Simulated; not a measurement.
**Migration of H in AlAs**

These are results of an electronic-structure code, DFT PBE, scalar-relativistic, plane waves, PAW, not measurements. Settings: 420 eV cutoff, 2×3×3 k-mesh, shifted by half a step, Gaussian smearing of 0.02 eV, collinear spin.

Host crystal, relaxed:

```
Al As
1.0
     4.04165    0.00000    0.00000
    -2.02083    3.50017    0.00000
     0.00000    0.00000    6.64117
Al As
2 2
Direct
  0.33333 0.66667 0.00070
  0.66667 0.33333 0.50070
  0.33333 0.66667 0.37530
  0.66667 0.33333 0.87530
```

In a supercell of 12 host sites, interstitial H hops to an equivalent place, moving 3.32 Å between the relaxed ends. Climbing-image nudged elastic band at fixed cell with images 0 (start) to 6 (end), the path measured over all atoms, converged to 0.05 eV/Å; the order of the saddle wasn't checked, and the small cell leaves errors of about a tenth of an eV. Zero-point motion and tunnelling, which matter for H, are left out.

Supercell rows in host cell vectors: 0 0 1; 1 -1 0; 1 2 0. H was set at (0.000, 0.000, 0.179) of the host cell.

At the relaxed start H has 1 Al at 2.08 Å, 1 Al at 2.09 Å, 1 Al at 2.11 Å.

Problem. What barrier does the band give, and what surrounds the atom at the top?

Solution. 0.36 eV at image 3, where H has 1 As at 2.37 Å, 1 As at 2.38 Å, 1 As at 2.39 Å, 1 Al at 2.65 Å, 2 Al at 2.66 Å, 1 Al at 3.06 Å, 1 Al at 3.07 Å, 1 Al at 3.08 Å.

Cost: 1 run of about 7.4 core-minutes, on Oxide Virtual Turin-like Processor (Zen 5) (shared hosts).